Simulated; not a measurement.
The system is YbCu2Si2.

```
Yb Cu Si
1.0
    -2.01830    2.01830    4.90160
     2.01830   -2.01830    4.90160
     2.01830    2.01830   -4.90160
Yb Cu Si
1 2 2
Direct
  0.00000 0.00000 0.00000
  0.25000 0.75000 0.50000
  0.75000 0.25000 0.50000
  0.38076 0.38076 0.00000
  0.61924 0.61924 0.00000
```

The cell comes from a database or a generator and needn't be the stable form of this composition.

| Item | Value |
| --- | --- |
| Program | unnamed code |
| Task | relaxation of cell and atoms |
| Functional | r2SCAN |
| Potentials or basis | built-in PAW |
| Cutoff | 500 eV (not typed: the program's choice for these potentials) |
| k mesh | 9 × 9 × 9 |
| Occupations | fermi-dirac, width 0.05 eV |
| Spin | collinear spin, ferromagnetic start |
| Starting moments | [1.0, 0.6, 0.6, 0.0, 0.0] μB |

At the start: volume 15.97 Å³/atom.

Problem. How do energy, volume and symmetry change on relaxing?

Solution. It ends after 5 steps and the volume is 15.50 Å³/atom (-2.9 %); space group I4/mmm (No. 139, to 0.05 Å); moment 0.26 μB per cell.

The path:
```csv
step,energy change (eV),largest force (eV/Å),volume (Å³)
1,0.0000,0.0608,79.87
2,-0.0337,0.0545,77.97
3,-0.0349,0.0251,77.52
4,-0.0349,0.0037,77.52
5,-0.0344,0.0037,77.52
```

Final structure:
```
Yb Cu Si
1.0
    -1.97989    1.97989    4.94402
     1.97989   -1.97989    4.94402
     1.97989    1.97989   -4.94402
Yb Cu Si
1 2 2
Direct
  0.00000 0.00000 0.00000
  0.25000 0.75000 0.50000
  0.75000 0.25000 0.50000
  0.38201 0.38201 0.00000
  0.61799 0.61799 0.00000
```

Caveat: the magnetic or orbital state may not be the lowest; the plane-wave basis is chosen anew once the cell has moved, so the energies of steps on either side of that aren't comparable; without U or exact exchange the f levels are misplaced, which can close gaps and shift moments and volumes; the PAW data sets come from PBE, with cores solved anew for the run's functional, which leaves a small shift of forces and pressure; the starting moments weren't kept.

Run time: a run of the r2SCAN cell relaxation behind this (5 atoms in its input) took 4.2 min on 2 threads of Intel Xeon 6975P-C (Granite Rapids), with a peak memory of 1.2 GiB. The command was `dft run input.yaml --threads 2 --pin off --max-ram 5632MiB --backend cpu --events-out ev --progress --plain --runs-dir out`. The host was shared with other jobs. The program was a development build.
